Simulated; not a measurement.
The calculation used DFT PBE, scalar-relativistic, plane waves, PAW. Settings: cutoff 420 eV, Γ-centred meshes spaced at most about 0.3 Å⁻¹, and about 0.25 Å⁻¹ or finer for metals (2π included), Gaussian smearing. No spin polarisation.

These are static total energies at zero pressure.

Two relaxed structures of TaSb2:

A.

Space group R3m:H (No. 160). a = 3.232 Å, b = 3.232 Å, c = 25.760 Å, α = 90.00°, β = 90.00°, γ = 120.00°
```json
{"atom": "Ta", "site": "3a", "symmetry": "3m", "x": "0.6667", "y": "0.3333", "z": "0.3333"}
{"atom": "Sb", "site": "3a", "symmetry": "3m", "x": "0.0000", "y": "0.0000", "z": "0.2449"}
{"atom": "Sb", "site": "3a", "symmetry": "3m", "x": "0.3333", "y": "0.6667", "z": "0.0885"}
```

B.

Space group I4_1/amd:1 (No. 141). a = 5.598 Å, b = 5.598 Å, c = 9.287 Å, α = 90.00°, β = 90.00°, γ = 90.00°
```
atom  site  symmetry       x       y       z
  Ta    4a      -4m2  0.0000  0.0000  0.0000
  Sb    8e      2mm.  0.0000  0.0000  0.3053
```

**Question.** Which form is favoured at zero pressure, and by what margin per atom?

**Answer.** A is lower, by 137 meV/atom. A has space group R3m (No. 160), 25.9 Å³/atom and no gap on its mesh; B has space group I4_1/amd (No. 141), 24.3 Å³/atom and no gap. Even the lower one lies +0.11 eV/atom against the reference forms of the elements (uncorrected), so neither is stable at this level. In A, Ta is surrounded by 6 Sb at 2.94–2.95 Å and 6 Ta at 3.23 Å; around Sb on its first site lie 3 Ta at 2.94 Å and 6 Sb at 3.23 Å; Sb on its second site is surrounded by 3 Ta at 2.95 Å and 6 Sb at 3.23 Å. In B, around Ta lie 6 Sb at 2.84–2.85 Å; Sb has 3 Ta at 2.84–2.85 Å and 2 Sb at 3.08 Å. Both come from invented guesses. The lowest form computed isn't among them: it has space group C2/m (No. 12), 23.0 Å³/atom, is reached from a Materials Project cell and lies 256 meV/atom below the best shown.

Weakly bound directions are ill-defined at this level, which has no dispersion term (R3m), and this can change margins and order among such cells. These runs have no spin–orbit coupling, which can matter for Sb and Ta. Cells relaxed within their symmetry can be saddle points. Some candidate types were left out of the draw beforehand, so a known form may be missing.
